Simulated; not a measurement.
TlF: convergence with n extra bands

Input of the first run (n extra bands 1); the others differ in this setting and in those tied to it:

The input input.yaml:

```yaml
crystal:
  lattice:
    - [-1.902, 1.902, 3.06]
    - [1.902, -1.902, 3.06]
    - [1.902, 1.902, -3.06]
  atoms:
    - { symbol: Tl, position: [0.0, 0.0, 0.0] }
    - { symbol: F, position: [0.5, 0.5, 0.0] }
kpoints:
  mp_grid: { grid: [10, 10, 10] }
scf:
  occupations: { method: fermi_dirac, width: 0.05 }
  n_extra_bands: 1
hamiltonian:
  xc: pbe
  pseudopotentials: { kind: all_electron, lapw: { basis_error: 0.001 } }
output:
  forces: true
  stress: true
  eigenvalues: true
```

Potentials or basis: all-electron LAPW, scalar-relativistic.

Command:

```bash
$ dft run input.yaml --threads 1 --pin off --max-ram 3072MiB --backend cpu --events-out ev --progress --plain --runs-dir out
```

Hardware: 1 thread of AMD EPYC 7R43 64-Core Processor (Zen 3) (shared host).

| n extra bands | energy less the tightest run, at zero smearing (meV/atom) | SCF cycles | CPU time (s) | peak memory (GiB) |
| --- | --- | --- | --- | --- |
| 1 | 0.00 | 9 | 16 | 0.46 |
| 2 | 0.00 | 9 | 17 | 0.45 |
| 4 | 0.00 | 9 | 18 | 0.47 |
| 8 | 0.00 | 9 | 20 | 0.49 |
| 16 | 0.00 | 9 | 24 | 0.53 |
| 32 | 0.00 | 9 | 36 | 0.59 |

Against the tightest run, the energy stays within 1 meV/atom from 1 on. The tightest run that finished is the yardstick and may itself not be fully converged.

Caveat, for the tightest run too: spin-orbit coupling is left out, which as a rule narrows the gap of such compounds by several tenths of an eV.
